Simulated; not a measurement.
# SiO2 (P6_422): band structure with LDA

Aim: the band structure of SiO2 with LDA.

Everything below comes from runs of the program. Logs are shortened: lines on timing, memory, paths and dates and some standing lists are left out, and cuts for length are marked.

## 1. The structure

It takes space group P6_422 (No. 181, hexagonal). The conventional cell has a = 5.061 Å, b = 5.061 Å, c = 5.541 Å, α = 90.00°, β = 90.00°, γ = 120.00°. Around Si (site symmetry 222) lie 4 O at 1.61 Å. O (site symmetry 2) has 2 Si at 1.61 Å as nearest neighbours.

The cell comes from a database or a generator and needn't be the stable form of this composition.

## 2. Band structure, LDA

input.yaml

```yaml
crystal:
  lattice:
    - [5.0605222284, 0.0, 0.0]
    - [-2.5302611142, 4.3825408062, 0.0]
    - [0.0, 0.0, 5.54135331]
  atoms:
    - { symbol: Si, position: [0.5, 0.0, 0.0] }
    - { symbol: Si, position: [0.5, 0.5, 0.6666666667] }
    - { symbol: Si, position: [0.0, 0.5, 0.3333333333] }
    - { symbol: O, position: [0.20860537, 0.79139463, 0.1666666667] }
    - { symbol: O, position: [0.20860537, 0.41721074, 0.5] }
    - { symbol: O, position: [0.41721074, 0.20860537, 0.8333333333] }
    - { symbol: O, position: [0.79139463, 0.20860537, 0.1666666667] }
    - { symbol: O, position: [0.79139463, 0.58278926, 0.5] }
    - { symbol: O, position: [0.58278926, 0.79139463, 0.8333333333] }
hamiltonian:
  xc: lda
  pseudopotentials: { kind: paw }
kpoints:
  mp_grid: { grid: [6, 6, 5] }
  band_path:
    path:
      - [[0.0, 0.0, 0.0], [0.5, 0.0, 0.0], [0.3333333333, 0.3333333333, 0.0], [0.0, 0.0, 0.0], [0.0, 0.0, 0.5], [0.5, 0.0, 0.5], [0.3333333333, 0.3333333333, 0.5], [0.0, 0.0, 0.5]]
      - [[0.5, 0.0, 0.5], [0.5, 0.0, 0.0]]
      - [[0.3333333333, 0.3333333333, 0.0], [0.3333333333, 0.3333333333, 0.5]]
    npoints: 10
scf:
  occupations: { method: fermi_dirac, width: 0.05 }
  n_extra_bands: 22
output:
  forces: true
  stress: true
  eigenvalues: true
  fatbands: true
  write_density: true
  write_potential: true
  elf: true
  volumetric_format: npy
```

Potentials or basis: built-in PAW.

The run is started by

```
$ dft run input.yaml --threads 4 --pin off --max-ram 11264MiB --backend cpu --events-out ev --progress --plain --runs-dir out
```

Output:

```text
Warning: RAYON_NUM_THREADS=4 ignored (pool sized by the plan → 4); use --threads N
scf.n_extra_bands = 22 over 24 filled bands (N_el = 48.0): the run solves 46 bands
Engine: dft, aarch64-unknown-linux-gnu
Pseudopotentials: kind: paw
Pseudopotential: Si, paw, valence charge 4, recommended cutoff 420 eV (normal), Si.paw
Pseudopotential: O, paw, valence charge 6, recommended cutoff 420 eV (normal), O.paw
Functional definition: SPW92
  exchange = slater_x
  correlation = pw_c
Crystal: 9 atoms, lattice volume = 122.896 Å³
Basis set: ecut = 420 eV, 2449 PW (Γ)
Bands: 46, of which v1, the nominal top of the filled ones, is band 24 counted from 1 (23 counted from 0)
Symmetry: 12 space group operations
Space group: P6422 (ITA 181), of the structure as read, at distance tolerance 5.0e-5 Å
k-points: 21 of 180 (time reversal used)
Non-local potential: Si, projectors of the file, l = 0: 2, l = 1: 2, l = 2: 2
Non-local potential: O, projectors of the file, l = 0: 2, l = 1: 2, l = 2: 1
PAW form: soft (Blöchl's): semilocal exchange-correlation on the pseudo side does not see the compensation charge
PAW frozen core: Si, regenerated for the run's functional, and the local potential with it (the file was generated under x = pbe(κ = 0.804, μ = 0.2195149727645171), c = pbe(β = 0.06672455060314922))
PAW frozen core: O, regenerated for the run's functional, and the local potential with it (the file was generated under x = pbe(κ = 0.804, μ = 0.2195149727645171), c = pbe(β = 0.06672455060314922))
PAW one-centre angular grid: Si, 110 points (default); XC on 64 Gauss nodes
PAW one-centre angular grid: O, 110 points (default); XC on 64 Gauss nodes
Initial density: superposition of atomic densities (neutral atoms: chi_scale 0, normalization atom), corrected by the library's trained network
Initial wavefunctions: pseudopotential atomic-orbital guess
Functional: x = slater, c = lda
SCF iter   1: F=—  HF=-5168.095025 eV  |F-HF|=—  |Δ(HF+E_count)|=         —  Δρ=1.37e-2  dr2=2.07e-1  ethr=1.77e-3  ⟨swp⟩=6.0  Hψ=4949  notcnv=0  defer=206
preconditioner: auto → Resta (q_TF=auto, 2.333 Å⁻¹)  ε∞=2.5  [insulator: Δε(μ)=5.269 eV  Ē_g=19.230 eV  σ=0.050 eV  W_gap=1.00  n_scr=22 (ndim 8)  ℏωp=23.2 eV  f_vac=0.192  D(μ)=0.00/eV (n_scr^D=0)  ε∞_Penn≈2.5]
SCF iter   2: F=—  HF=-5168.037050 eV  |F-HF|=—  |Δ(HF+E_count)|=   5.80e-2  Δρ=3.88e-3  dr2=6.03e-3  ethr=4.32e-4  ⟨swp⟩=2.9  Hψ=1719  notcnv=0  defer=315
SCF iter   3: F=—  HF=-5168.035070 eV  |F-HF|=—  |Δ(HF+E_count)|=   1.98e-3  Δρ=1.61e-3  dr2=1.87e-3  ethr=1.26e-5  ⟨swp⟩=2.7  Hψ=1206  notcnv=0  defer=315
SCF iter   4: F=—  HF=-5168.034512 eV  |F-HF|=—  |Δ(HF+E_count)|=   5.58e-4  Δρ=4.91e-4  dr2=1.92e-4  ethr=3.89e-6  ⟨swp⟩=1.0  Hψ=651  notcnv=0  defer=315
SCF iter   5: F=—  HF=-5168.034464 eV  |F-HF|=—  |Δ(HF+E_count)|=   4.83e-5  Δρ=7.35e-5  dr2=5.03e-6  ethr=4.01e-7  ⟨swp⟩=1.5  Hψ=849  notcnv=0  defer=315
SCF iter   6: F=—  HF=-5168.034461 eV  |F-HF|=—  |Δ(HF+E_count)|=   2.79e-6  Δρ=7.53e-6  dr2=4.03e-8  ethr=2.08e-10  ⟨swp⟩=16.5  Hψ=8385  notcnv=0
SCF iter   7: F=-5168.034461 eV  HF=-5168.034461 eV  |F-HF|=9.91e-11  |Δ(HF+E_count)|=   5.44e-9  Δρ=6.09e-7  dr2=2.99e-10  ethr=8.40e-11  ⟨swp⟩=6.0  Hψ=4208  notcnv=0
SCF 1 converged in 7 iterations: F = -5168.034461 eV  dr2 = 2.99e-10
NSCF: frozen V_eff on 93 k-points
SCF converged after 7 iterations
Free energy (F): -5168.034461 eV
Harris-Foulkes:  -5168.034461 eV  (|F-HF|=9.91e-11)
Internal energy: -5168.034461 eV  (E = F + TS)
E sigma→0 (E₀):  -5168.034461 eV
Fermi energy:    4.329297 eV
--- Per-component energies (eV) ---
  E_band       = -257.131667
  E_kinetic    = 1201.227570
  E_local      = -3181.311855  (includes V_loc(G=0)·N_el)
  E_nonlocal   = 376.322241
  E_hartree    = 1144.758124
  E_xc         = -601.605377
  E_vxc        = -703.969720  (∫ρ·V_xc dr)
  E_paw        = -2349.508690  (= ΣΔE_a)
  E_vpaw       = -238.932796  (= ΣTr[D̂ρ^β])
  E_aug_tail   = 0.015994  (compensation charges beyond the density's cutoff)
  E_ewald      = -1758.766989
  E_core_change = 0.834521  (= ΣΔE_core)
  E_smearing   = -0.000000  (= −TS)
  E_closure    = 0.000000  (closes the sum)
  Σ components = -5168.034461   (vs F -5168.034461, Δ=0.00e0)
--- Forces (eV/Å), atoms counted from 1 ---
  atom   1  Si    -0.00000000     0.00000000     0.00000000
  atom   2  Si    -0.00000000    -0.00000000    -0.00000000
  atom   3  Si     0.00000000     0.00000000    -0.00000000
  atom   4  O      0.01700304    -0.00981671     0.00000000
  atom   5  O     -0.00000000     0.01963342     0.00000000
  atom   6  O      0.01700304     0.00981671     0.00000000
  atom   7  O     -0.01700304     0.00981671     0.00000000
  atom   8  O      0.00000000    -0.01963342     0.00000000
  atom   9  O     -0.01700304    -0.00981671     0.00000000
  max |Σ_I F_I| component: 1.42e-17 eV/Å
--- Stress (GPa, compression-positive) ---
       -1.712246       0.000000       0.000000
       -0.000000      -1.712246       0.000000
        0.000000      -0.000000      -1.720182
  P = ⅓ Tr σ = -1.7149 GPa (-17.149 kbar)
--- Band table (eV; the first three rows and the last of 21) ---
  k-point 0: bands = ["-17.6645", "-16.1585", "-16.1585", "-15.5333", "-15.4793", "-15.4793", "-7.0716", "-7.0716", "-4.2544", "-3.9770", "-3.8829", "-3.8829", "-1.4063", "-1.3950", "-1.3950", "-1.0750", "-0.2280", "-0.2220", "-0.2220", "0.5201", "0.5201", "1.0453", "1.0453", "1.3283", "6.9726", "10.2300", "10.2300", "10.4778", "10.4778", "11.3595", "12.3761", "13.4143", "14.3630", "14.3630", "14.8346", "14.8346", "14.8769", "15.1073", "15.1073", "16.1589", "16.1589", "16.4512", "16.4512", "16.9874", "18.0574", "18.0574"]
  k-point 1: bands = ["-17.5904", "-16.6132", "-15.7552", "-15.5278", "-15.4858", "-15.4774", "-7.7988", "-6.1872", "-4.3000", "-4.1913", "-4.1309", "-3.5065", "-1.4656", "-1.3283", "-1.2152", "-0.9638", "-0.4112", "-0.2965", "-0.2416", "0.0018", "0.6346", "0.9538", "1.3747", "1.3931", "7.3339", "9.9986", "10.0896", "10.3658", "10.9568", "11.6131", "12.1850", "13.2526", "13.9306", "14.1801", "14.1927", "14.5638", "14.7326", "14.8867", "15.2971", "15.7927", "16.3377", "16.5826", "16.7087", "17.5980", "17.9401", "18.3357"]
  k-point 2: bands = ["-17.3746", "-17.0371", "-15.5141", "-15.5095", "-15.4982", "-15.4775", "-8.2167", "-5.3075", "-4.5870", "-4.3719", "-4.3566", "-3.2222", "-1.3504", "-1.1936", "-1.0660", "-0.7140", "-0.6996", "-0.4827", "-0.4661", "-0.3258", "0.3813", "1.1991", "1.4774", "1.5286", "8.2454", "9.3267", "9.7681", "10.7295", "11.4810", "11.5672", "12.2868", "13.1479", "13.2884", "13.5683", "13.6424", "13.9283", "14.6426", "14.8161", "15.2008", "16.2627", "16.2754", "16.3434", "16.4367", "18.4648", "18.6773", "18.9080"]
  k-point 20: bands = ["-17.1423", "-16.5893", "-16.3786", "-15.5437", "-15.5171", "-15.5047", "-6.7514", "-6.2100", "-5.3743", "-3.9748", "-3.6582", "-3.6571", "-1.7869", "-1.4276", "-1.3927", "-0.6209", "-0.5333", "-0.4904", "0.2612", "0.4723", "0.5407", "0.7449", "0.7925", "1.0184", "9.9937", "10.3038", "10.8642", "10.8986", "11.3290", "11.4863", "11.6324", "12.1293", "12.4729", "12.5638", "12.9553", "13.3554", "14.3793", "14.7090", "16.5569", "16.5623", "16.7675", "17.5134", "17.6473", "17.8377", "18.2378", "18.8985"]
```

Run time: 20 s. Hardware: 4 threads of Arm Neoverse V1, shared host; peak memory 0.59 GiB.

What came out:

```yaml
Free_energy: -5168.0345 eV
Pressure: -1.7 GPa
Largest_force: 0.020 eV/Å
Band_gap_on_the_k_mesh: 5.44 eV, indirect (least direct gap 5.64 eV)
Band_gap_along_the_path: 5.44 eV, indirect (least direct gap 5.64 eV)
```

Forces on the atoms (eV/Å):
```
Si   0.000  0.000  0.000
Si   0.000  0.000  0.000
Si   0.000  0.000  0.000
O    0.017 -0.010  0.000
O    0.000  0.020  0.000
O    0.017  0.010  0.000
O   -0.017  0.010  0.000
O    0.000 -0.020  0.000
O   -0.017 -0.010  0.000
```

Levels at the corners of the path, in eV from the valence-band top:
```
point  band 21  band 22  band 23  band 24  band 25  band 26  band 27  band 28
    Γ    -1.01    -0.48    -0.48    -0.20     5.44     8.70     8.70     8.95
    M    -1.18    -1.02    -0.36    -0.01     7.49     8.31     9.35     9.43
    K    -1.47    -0.50    -0.50    -0.07     8.23     8.23     8.81     9.26
    Γ    -1.01    -0.48    -0.48    -0.20     5.44     8.70     8.70     8.95
    A    -1.18    -0.30    -0.01    -0.01     7.26     7.26     8.20     9.55
    L    -0.94    -0.74    -0.71    -0.35     8.46     8.89     8.97     9.12
    H    -0.92    -0.89    -0.68    -0.68     8.47     9.14     9.14     9.35
    A    -1.18    -0.30    -0.01    -0.01     7.26     7.26     8.20     9.55
    L    -0.94    -0.74    -0.71    -0.35     8.46     8.89     8.97     9.12
    M    -1.18    -1.02    -0.36    -0.01     7.49     8.31     9.35     9.43
    K    -1.47    -0.50    -0.50    -0.07     8.23     8.23     8.81     9.26
    H    -0.92    -0.89    -0.68    -0.68     8.47     9.14     9.14     9.35
```

Caveat: the pressure holds a Pulay correction of +0.8 GPa for the finite cutoff; the PAW data sets come from PBE, with cores solved anew for the run's functional, which leaves a small shift of forces and pressure. LDA gaps usually lie below the measured ones, often by a third to a half.
